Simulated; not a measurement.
## Defect calculation, host SiGe

The calculation used DFT PBE, scalar-relativistic, plane waves, PAW. Run with 420 eV cutoff, 2×2×2 k-mesh, shifted by half a step, Gaussian smearing of 0.01 eV, collinear spin in charge 0, -2 alone.

Host crystal, relaxed:

```
Si Ge
1.0
     0.00000    2.79912    2.79912
     2.79912    0.00000    2.79912
     2.79912    2.79912    0.00000
Si Ge
1 1
Direct
  0.00000 0.00000 0.00000
  0.75000 0.75000 0.75000
```

Supercell of 32 atoms, rows in host cell vectors: 3 -1 -1; -1 3 -1; -1 -1 3. Atoms relax at the host's cell, keeping the symmetry that the supercell leaves at the site. The cell is small, so energies carry finite-size errors of tenths of an eV. The host's Kohn–Sham gap is 0.61 eV. Atoms are taken from and returned to the elements' standard states. Charged cells are corrected for image charges with the computed static dielectric tensor (mean 15.2) and aligned with the host's potential at far atoms (alignment terms reach 0.51 eV; the program doubts the alignment in some charges, where it is up to 0.51 eV). No band-filling term is added, and the Fermi level counts from the host's valence band top.

Starting moments were lost in some runs.

The defect is an interstitial at (0.500, 0.500, 0.500) of the host cell.

| charge | E_f at the valence band top (eV) | over the neutral state (eV) | moment (μB) | largest move (Å) | atoms near the site |
| --- | --- | --- | --- | --- | --- |
| 0 | 5.19 | 0.00 | 0.00 | 0.23 | 4 Ge at 2.19 Å |
| -1 | 5.35 | 0.16 | 0.00 | 0.26 | 4 Ge at 2.16 Å |
| -2 | 5.71 | 0.52 | 1.00 | 0.30 | 4 Ge at 2.12 Å |

Among the charges computed the stable one is 0 at the valence band top, changing to -1 at 0.16 eV, changing to -2 at 0.36 eV. In charge 0, -1, -2 the cell has partly filled bands: a level of the defect may be part filled, the carrier may sit in the host's bands, or levels may cross between the k points, so transitions that involve it are doubtful. Without the alignment that the program doubts, the level (-1/-2) would lie at 0.69 eV, outside the gap, so these runs don't decide whether the defect changes charge there. Other sites of the defect weren't tried.

**Question.** Which element is it? Judge by the nearest distance in charge 0 and covalent radii.
A. N
B. Cd
C. W
D. Ir
E. Mo

**Answer.** A. The nearest neighbour is Ge at 2.19 Å, and the summed covalent radii with Ge are 2.64 Å for Cd, 2.61 Å for Ir, 2.74 Å for Mo, 1.91 Å for N, 2.82 Å for W, so N fits best. Bonds can miss such sums by a tenth of an ångström or more.

Timing: 7 of the runs behind this (inputs of 2 to 33 atoms) took 1.4 s to 2.1 min of wall time each (median 7.3 s), on 1 to 4 threads (processor not recorded). Among them: PBE single point (32 atoms), 7.3 s on 4 threads; PBE relaxation (3 runs, 33 atoms), 44 s to 2.1 min each on 4 threads. Launch command of the longest: `dft run input.yaml --threads 4 --pin off --max-ram 6144MiB --backend cpu --events-out ev --progress --plain --runs-dir out`. This isn't a like-for-like benchmark. The program was a development build.
